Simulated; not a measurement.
The geometry is COD entry 4124522, unchecked; take it as a test cell.

An input for Zr$_{2}$SN$_{2}$: DFT, PBE, all-electron LAPW, scalar-relativistic.

```yaml
crystal:
  lattice:
    - [3.6049993156, 0.0, 0.0]
    - [-1.8024996578, 3.1220209879, 0.0]
    - [0.0, 0.0, 6.412]
  atoms:
    - { symbol: Zr, position: [0.6666666667, 0.3333333333, 0.2793] }
    - { symbol: Zr, position: [0.3333333333, 0.6666666667, 0.7207] }
    - { symbol: S, position: [0.0, 0.0, 0.0] }
    - { symbol: "N", position: [0.6666666667, 0.3333333333, 0.6287] }
    - { symbol: "N", position: [0.3333333333, 0.6666666667, 0.3713] }
kpoints:
  mp_grid: { grid: [6, 6, 3] }
  band_path:
    path:
      - [0.0, 0.0, 0.0]
      - [0.5, 0.0, 0.0]
      - [0.3333333333, 0.3333333333, 0.0]
      - [0.0, 0.0, 0.0]
      - [0.0, 0.0, 0.5]
      - [0.5, 0.0, 0.5]
      - [0.3333333333, 0.3333333333, 0.5]
      - [0.0, 0.0, 0.5]
      - [0.5, 0.0, 0.5]
    npoints: 8
scf:
  occupations: { method: fermi_dirac, width: 0.01 }
hamiltonian:
  xc: pbe
  pseudopotentials: { kind: all_electron, lapw: { basis_error: 0.0005 } }
output:
  forces: true
  stress: true
  eigenvalues: true
  populations: true
  dos: { projected: true, de: 0.2, e_range: [-14, 8] }
```

Set-up and iterations as logged by the program (the results part is left out, to be predicted):

```
Zr: projections on atomic orbitals take those of the free atom 1s2 2s2 2p6 3s2 3p6 3d10 4s2 4p6 4d2 5s2, of charge +0.00 (hamiltonian.pseudopotentials.projection_atoms)
S: projections on atomic orbitals take those of the free atom 1s2 2s2 2p6 3s2 3p4, of charge +0.00 (hamiltonian.pseudopotentials.projection_atoms)
N: projections on atomic orbitals take those of the free atom 1s2 2s2 2p3, of charge +0.00 (hamiltonian.pseudopotentials.projection_atoms)
LAPW: plane waves up to 9.429 Å⁻¹, error target 5.0e-4 eV per atom; small_component_spin mean_spin; N in spheres of 1.001 Å, 7 of its electrons in bands, Dirac shells []; S in spheres of 1.162 Å, 14 of its electrons in bands, Dirac shells []; Zr in spheres of 1.162 Å, 30 of its electrons in bands, Dirac shells []
Engine: dft
Pseudopotentials: kind: all_electron
Pseudopotential: Zr, LAPW, valence charge 30, Koelling and Harmon's equation, gaussian nucleus
Pseudopotential: S, LAPW, valence charge 14, Koelling and Harmon's equation, gaussian nucleus
Pseudopotential: N, LAPW, valence charge 7, Koelling and Harmon's equation, gaussian nucleus
Functional definition: PBE
  parameter kappa = 0.804
  parameter beta = 0.06672455060314922
  exchange = pbe_x(kappa = kappa, mu = beta*pi^2/3)
  correlation = pbe_c(beta = beta)
Crystal: 5 atoms, lattice volume = 72.166 Å³
Basis set: ecut = 338.7027773039599 eV, 1051 PW (Γ), exchange–correlation at level 2
Bands: 53, of which v1, the nominal top of the filled ones, is band 44 counted from 1 (43 counted from 0)
Symmetry: 12 space group operations
Space group: P-3m1 (ITA 164), of the structure as read, at distance tolerance 4.2e-5 Å
k-points: 17 of 108
Non-local potential: Zr, projectors of the file, none
Non-local potential: S, projectors of the file, none
Non-local potential: N, projectors of the file, none
Initial density: superposition of atomic densities (chi_scale 0.1, normalization cell, long waves kept (reshape's long-wave potential 0.01 eV rms))
Initial wavefunctions: plane waves of lowest kinetic energy (no species holds an atomic orbital)
Functional: x = pbe(κ = 0.804, μ = 0.2195149727645171), c = pbe(β = 0.06672455060314922)
iter 1 solved again at ethr=2.22e-2 eV; its pass at ethr=1.00e-1 eV (dr2=1.96e1 eV) is discarded
SCF iter   1: F=—  HF=-209712.511697 eV  |F-HF|=—  |Δ(HF+E_count)|=         —  Δρ=1.28e-1  dr2=1.96e1  ethr=2.22e-2  ⟨swp⟩=2.0  Hψ=5908  notcnv=0
iter 2 solved again at ethr=1.82e-3 eV; its pass at ethr=2.22e-2 eV (dr2=1.61e0 eV) is discarded
SCF iter   2: F=—  HF=-209706.559098 eV  |F-HF|=—  |Δ(HF+E_count)|=    5.95e0  Δρ=4.30e-2  dr2=1.61e0  ethr=1.82e-3  ⟨swp⟩=2.0  Hψ=4476  notcnv=0
SCF iter   3: F=—  HF=-209705.484666 eV  |F-HF|=—  |Δ(HF+E_count)|=    1.07e0  Δρ=2.86e-2  dr2=1.01e0  ethr=1.82e-3  ⟨swp⟩=3.0  Hψ=2855  notcnv=0
SCF iter   4: F=—  HF=-209705.528260 eV  |F-HF|=—  |Δ(HF+E_count)|=         —  Δρ=1.94e-2  dr2=6.56e-1  ethr=1.15e-3  ⟨swp⟩=3.0  Hψ=2803  notcnv=0
the basis was enlarged: its passes take 635.0 KiB over the memory plan, 2 of 2 planned eigensolver slots
SCF iter   5: F=—  HF=-209705.400757 eV  |F-HF|=—  |Δ(HF+E_count)|=   1.28e-1  Δρ=1.07e-2  dr2=1.85e-1  ethr=7.46e-4  ⟨swp⟩=2.0  Hψ=2606  notcnv=0
SCF iter   6: F=—  HF=-209705.354214 eV  |F-HF|=—  |Δ(HF+E_count)|=   4.65e-2  Δρ=6.43e-4  dr2=5.28e-4  ethr=2.10e-4  ⟨swp⟩=3.0  Hψ=2826  notcnv=0
SCF iter   7: F=—  HF=-209705.354258 eV  |F-HF|=—  |Δ(HF+E_count)|=   4.35e-5  Δρ=2.65e-4  dr2=8.16e-5  ethr=6.00e-7  ⟨swp⟩=2.9  Hψ=2705  notcnv=0
SCF iter   8: F=—  HF=-209705.354270 eV  |F-HF|=—  |Δ(HF+E_count)|=   1.19e-5  Δρ=8.98e-5  dr2=1.16e-5  ethr=9.27e-8  ⟨swp⟩=2.9  Hψ=2636  notcnv=0
SCF iter   9: F=—  HF=-209705.354272 eV  |F-HF|=—  |Δ(HF+E_count)|=   2.70e-6  Δρ=1.96e-5  dr2=3.35e-7  ethr=1.31e-8  ⟨swp⟩=3.0  Hψ=2707  notcnv=0
SCF iter  10: F=—  HF=-209705.354272 eV  |F-HF|=—  |Δ(HF+E_count)|=   8.96e-8  Δρ=8.89e-6  dr2=8.43e-8  ethr=3.80e-10  ⟨swp⟩=3.0  Hψ=2695  notcnv=0
SCF iter  11: F=-209705.354272 eV  HF=-209705.354272 eV  |F-HF|=6.11e-10  |Δ(HF+E_count)|=   3.70e-9  Δρ=2.72e-6  dr2=6.93e-9  ethr=9.57e-11  ⟨swp⟩=3.0  Hψ=2627  notcnv=0
```

What pressure will this run report?

-0.61 GPa (positive in compression).

How large will the largest force be?

2.450 eV/Å.

Is there a band gap?

0.82 eV, indirect from Γ to K (0.333, 0.333, 0).

The run behind this (5 atoms in its input) took 41 s (wall time) on 2 threads (processor not recorded). The program was a development build.
